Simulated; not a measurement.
## MnV: enthalpy under pressure, worked through

These are results of DFT PBEsol, scalar-relativistic, plane waves, PAW, not measurements. Run with 420 eV cutoff, 14×14×14 k-mesh, Gaussian smearing of 0.10 eV, no spin polarisation.

Starting point, cell and atoms relaxed:

```
CELL_PARAMETERS angstrom
2.83699 0.00000 0.00000
0.00000 2.83699 0.00000
0.00000 0.00000 2.83699
ATOMIC_POSITIONS crystal
Mn 0.00000 0.00000 0.00000
V 0.50000 0.50000 0.50000
```

Cell and atoms were relaxed at each target pressure within the start's symmetry (Pm-3m), at zero temperature; other phases can be more stable under pressure. H = E + PV with P the target; E is the free energy at the smearing used, whose derivative the pressure is, per atom and counted from zero pressure. Spin polarisation was left out, and a magnetic state may lie lower.

```csv
P (GPa),V (Å³/atom),E − E0 (meV),H − H0 (meV)
0,11.417,0.0,0.0
2,11.333,0.5,142.0
5,11.211,3.2,353.1
10,11.024,12.0,700.0
20,10.689,43.2,1377.4
40,10.144,143.9,2676.4
```

Problem. Thermodynamics gives dH/dP = V along a relaxed path. Integrate V over P by the trapezoid rule and compare with the computed enthalpies.

Solution. With 1 eV/Å³ = 160.22 GPa, each step adds the mean volume times ΔP / 160.22:
| P (GPa) | ∫V dP (meV) | H − H0 (meV) | difference (meV) |
| --- | --- | --- | --- |
| 2 | 142.0 | 142.0 | 0.0 |
| 5 | 353.1 | 353.1 | 0.0 |
| 10 | 700.0 | 700.0 | 0.0 |
| 20 | 1377.6 | 1377.4 | 0.2 |
| 40 | 2677.9 | 2676.4 | 1.5 |

V(P) curves upward, so the trapezoid rule runs high; integrating a smooth curve through the same points puts that excess at about 1.8 meV at 40 GPa, against the 1.5 meV found.

Problem. At 40 GPa, how much of the enthalpy change is stored energy and how much is the PV term?

Solution. E rises by 144 meV/atom and PV is 40 × 10.144 / 160.22 = 2532 meV/atom, so PV makes 95 % of ΔH. So between rival structures at high pressure a small difference in volume can outweigh the difference in energy: 1 % of this volume is worth 25.3 meV/atom at this pressure.

Problem. What bulk modulus do the lowest pressures give?

Solution. From the pressures that the runs reached, -1.99 GPa (11.506 Å³) and 2.02 GPa (11.333 Å³), B = −ΔP/Δln V = 4.01 / 0.0151 = 265 GPa, a mean over that range.

Run times: 7 of the runs behind this (inputs of 2 atoms) took 3.1 to 14 s of wall time each (median 10 s), on 1 to 4 threads of Arm Neoverse V1 (where recorded). Of these: PBEsol cell relaxation, 3.1 s on 4 threads. Some hosts were shared, and the program was a development build.
